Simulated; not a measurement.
**Structures of K$_{2}$PtCl$_{4}$: which is lowest?**

Plane-wave DFT with scalar-relativistic PAW potentials, cutoff 420 eV, Γ-centred meshes chosen by cell and gap, Gaussian smearing with energies taken to zero width. Every cell was relaxed (cell and atoms) in a run of its own, within the symmetry of its start. Functional: PBE.

Relaxed structures (starts from databases or built by putting these elements on another compound's sites):
A. I4/mmm, 7 atoms in the computed cell, a = 5.114 Å, c = 15.175 Å; sites (symmetry × multiplicity) K 4mm × 4, Pt 4/mmm × 2, Cl 4mm × 4 + mmm. × 4; start: built
B. P4/mmm, 7 atoms in the computed cell, a = 7.132 Å, c = 4.258 Å; sites (symmetry × multiplicity) K mmm. × 2, Pt 4/mmm × 1, Cl m.2m × 4; start: database

Problem. Rank them by energy. Could pressure change the order?

Solution.
```tsv
structure	group	E − E(lowest) (meV/atom)	V (Å³/atom)	gap on mesh (eV)
B	P4/mmm	0.0	30.94	1.84
A	I4/mmm	117	28.34	0.00
```

B is lowest, 117 meV/atom under A. A is denser by 2.60 Å³/atom, so pressure favours it: ΔE/ΔV, with ΔE in eV and 1 eV/Å³ = 160.2 GPa, gives about 7 GPa for equal enthalpy if both cells were rigid, a rough figure since the two compress differently. Other structures may lie lower than all of these, and vibrations aren't counted.

Spin-orbit coupling is left out, which matters for the bands of heavy elements.

Of two timed runs behind this (PBE cell relaxation; inputs of 7 atoms), the shorter took 2.2 min of wall time and the longer 9.3 min, on one thread of Arm Neoverse N1. Launch command: `dft run input.yaml --threads 1 --pin off --max-ram 2560MiB --backend cpu --events-out ev --progress --plain --runs-dir out`. The hosts were shared with other jobs. The program was a development build.
